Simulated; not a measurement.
# MgSb2O6: the band gap up the ladder of functionals

An exercise on one series of results from a longer session: the logs are not shown, and one member is left open.

Program: an electronic-structure code. PAW datasets, plane waves. The values are computed, spin-unpolarised, and not measurements.

## The cell

The cell was relaxed beforehand with r2SCAN.

Space group P4_2/mnm (No. 136), tetragonal; conventional cell a = 4.667 Å, c = 9.263 Å, 11.21 Å³ an atom. Around Mg lie 6 O at 2.05–2.06 Å; around Sb lie 6 O at 1.98–2.00 Å; around O lie 2 Sb at 1.98–1.99 Å and 1 Mg at 2.06 Å; around O lie 2 Sb at 2.00 Å and 1 Mg at 2.05 Å.

As a file:

```cif
data_structure
_symmetry_space_group_name_H-M 'P4_2/mnm'
_symmetry_Int_Tables_number 136
_cell_length_a 4.6674
_cell_length_b 4.6674
_cell_length_c 9.2634
_cell_angle_alpha 90.000
_cell_angle_beta 90.000
_cell_angle_gamma 90.000
_cell_volume 201.80
loop_
_atom_site_label
_atom_site_type_symbol
_atom_site_symmetry_multiplicity
_atom_site_Wyckoff_symbol
_atom_site_fract_x
_atom_site_fract_y
_atom_site_fract_z
_atom_site_occupancy
Mg1 Mg 2 a 0.00000 0.00000 0.00000 1
Sb1 Sb 4 e 0.50000 0.50000 0.83229 1
O1 O 8 j 0.69844 0.69844 0.67200 1
O2 O 4 f 0.31009 0.31009 0.00000 1
```

Set-up of the first run:

Contents of input.yaml:

```yaml
crystal:
  lattice:
    - [4.6674071428, 0.0, 0.0]
    - [0.0, 4.6674071428, 0.0]
    - [0.0, 0.0, 9.2634455716]
  atoms:
    - { symbol: Mg, position: [0.0, 0.0, 0.0] }
    - { symbol: Mg, position: [0.5, 0.5, 0.5] }
    - { symbol: Sb, position: [0.5, 0.5, 0.8322910577] }
    - { symbol: Sb, position: [0.0, 0.0, 0.3322910577] }
    - { symbol: Sb, position: [0.5, 0.5, 0.1677089423] }
    - { symbol: Sb, position: [0.0, 0.0, 0.6677089423] }
    - { symbol: O, position: [0.6984440849, 0.6984440849, 0.672000662] }
    - { symbol: O, position: [0.3015559151, 0.3015559151, 0.672000662] }
    - { symbol: O, position: [0.6984440849, 0.6984440849, 0.327999338] }
    - { symbol: O, position: [0.1984440849, 0.8015559151, 0.172000662] }
    - { symbol: O, position: [0.8015559151, 0.1984440849, 0.172000662] }
    - { symbol: O, position: [0.8015559151, 0.1984440849, 0.827999338] }
    - { symbol: O, position: [0.3100945696, 0.3100945696, 0.0] }
    - { symbol: O, position: [0.1899054304, 0.8100945696, 0.5] }
    - { symbol: O, position: [0.8100945696, 0.1899054304, 0.5] }
    - { symbol: O, position: [0.6899054304, 0.6899054304, 0.0] }
    - { symbol: O, position: [0.3015559151, 0.3015559151, 0.327999338] }
    - { symbol: O, position: [0.1984440849, 0.8015559151, 0.827999338] }
kpoints:
  mp_grid: { grid: [6, 6, 4] }
  band_path:
    path:
      - [[0.0, 0.0, 0.0], [6.779100713991e-52, 0.5, -2.871157886214e-34], [0.5, 0.5, -5.33525237448e-34], [0.0, 0.0, 0.0], [-2.303482461874e-52, -7.796486539386e-51, 0.5], [-2.303482461874e-52, 0.5, 0.5], [0.5, 0.5, 0.5], [-2.303482461874e-52, -7.796486539386e-51, 0.5]]
      - [[6.779100713991e-52, 0.5, -2.871157886214e-34], [-2.303482461874e-52, 0.5, 0.5]]
      - [[0.5, 0.5, -5.33525237448e-34], [0.5, 0.5, 0.5]]
    npoints: 10
hamiltonian:
  xc: pbe
scf:
  occupations: { method: fermi_dirac, width: 0.02 }
  n_extra_bands: 8
output:
  forces: true
  stress: true
  eigenvalues: true
```

Among the steps run: Band structure with PBE; Single point with r2SCAN; Single point with HSE06; PBE+SOC at the same geometry; PBE0.

One table of the session follows, with a row left open; its other results are not shown here.

| level | gap (eV) |
| --- | --- |
| PBE | 1.49 |
| r2SCAN | 2.12 |
| HSE06 | ? |
| PBE+SOC | 1.49 |
| PBE0 | 3.94 |

Estimate the missing values for HSE06.

**Answer.** gap (eV): 3.20. In the column «gap (eV)» it lies between r2SCAN (2.12) and PBE0 (3.94).

Meshes: PBE 6×6×4, r2SCAN 6×6×4, HSE06 4×4×2, PBE+SOC 6×6×4, PBE0 4×4×2

PBE reaches 46 % of the HSE06 value, and r2SCAN 66 %. PBE0 lies 0.74 eV above HSE06, which differs from it by screening the long-range exchange.

Limits of these values: Warnings in the runs' records: stress scf threshold loose, stress exchange threshold loose.

Timing: 5 timed runs behind this (inputs of 18 atoms) took 24 s to 1.9 min of wall time each (median 34 s), on one NVIDIA H100 GPU, with 4 threads of AMD EPYC 7R13 (Zen 3). Of these: PBE band structure, 27 s; r2SCAN single point, 34 s; PBE0 single point, 1.8 min; HSE06 single point, 1.9 min. This isn't a like-for-like benchmark. The hosts were shared, so the times are rough. The program was a development build.
